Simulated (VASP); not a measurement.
# Settings for HfS₂: self-consistent run

HfS₂, P-3m1 (no. 164), 3 atoms in the cell. PBEsol; PAW potentials Hf_pv, S (PBE set). VASP 6.6.1.

Wanted: energy within 0.2 meV/atom; levels at the zone centre within 0.003 eV.

What the run is for: comparing ways to start.

Levels at the zone centre: counted from the valence top at that point.

POSCAR:
```
HfS2
1.0
    3.6396641800      0.0000000000      0.0000000000
   -1.8198320900      3.1520416411      0.0000000000
    0.0000000000      0.0000000000      6.0555624700
Hf S
1 2
Direct
    0.0000000000      0.0000000000      0.0000000000
    0.3333333333      0.6666666667      0.2360479500
    0.6666666667      0.3333333333      0.7639520500
```

## How the run starts

| How the run starts | Energy less reference (meV/atom) | Levels at the zone centre, largest deviation (eV) |
|---|---|---|
| from scratch: 14 SCF iterations | 0.00 | 0.0000 |
| density of a coarse mesh (ICHARG 1): 14 + 10 SCF iterations (time of both runs) | 0.00 | 0.0000 |
| orbitals of a lower cutoff (ISTART 1): 14 + 6 SCF iterations (time of both runs) | 0.00 | 0.0001 |
| orbitals of a loose run: 10 + 4 SCF iterations (time of both runs) | 0.00 | 0.0003 |

Chosen: from scratch: 14 SCF iterations.

The chosen settings are those of the reference run.

Values of the reference run: Levels at the zone centre: 0, 0, 1.992 eV from the valence top at Gamma.

## The input

INCAR:
```
SYSTEM = HfS2
GGA = PS ; ISMEAR = 0
SIGMA = 0.03 ; LWAVE = .False.
LCHARG = .False. ; ISIF = 2
PREC = Accurate ; LASPH = .True.
LREAL = .False. ; ALGO = Normal
EDIFF = 1E-6 ; NELM = 120
GGA_COMPAT = .False. ; ENCUT = 400
EFERMI = MIDGAP
```

KPOINTS:
```
k-points
0
Gamma
  8 8 4
```

Commands:
```
cat potpaw_PBE.64/Hf_pv/POTCAR potpaw_PBE.64/S/POTCAR > POTCAR
mpirun -np 1 vasp_std > vasp.out
```

The chosen input took VASP 6.6.1 17 s on 1 core (AMD EPYC 7R43 (Zen 3)), a shared host.

## An input that fails: restart asked without its files

VASP's message: ERROR: charge density could not be read from file CHGCAR for ICHARG>10.

Changes against the starting input:
```
- NELM = 120
+ NELM = 60
+ ICHARG = 11
```
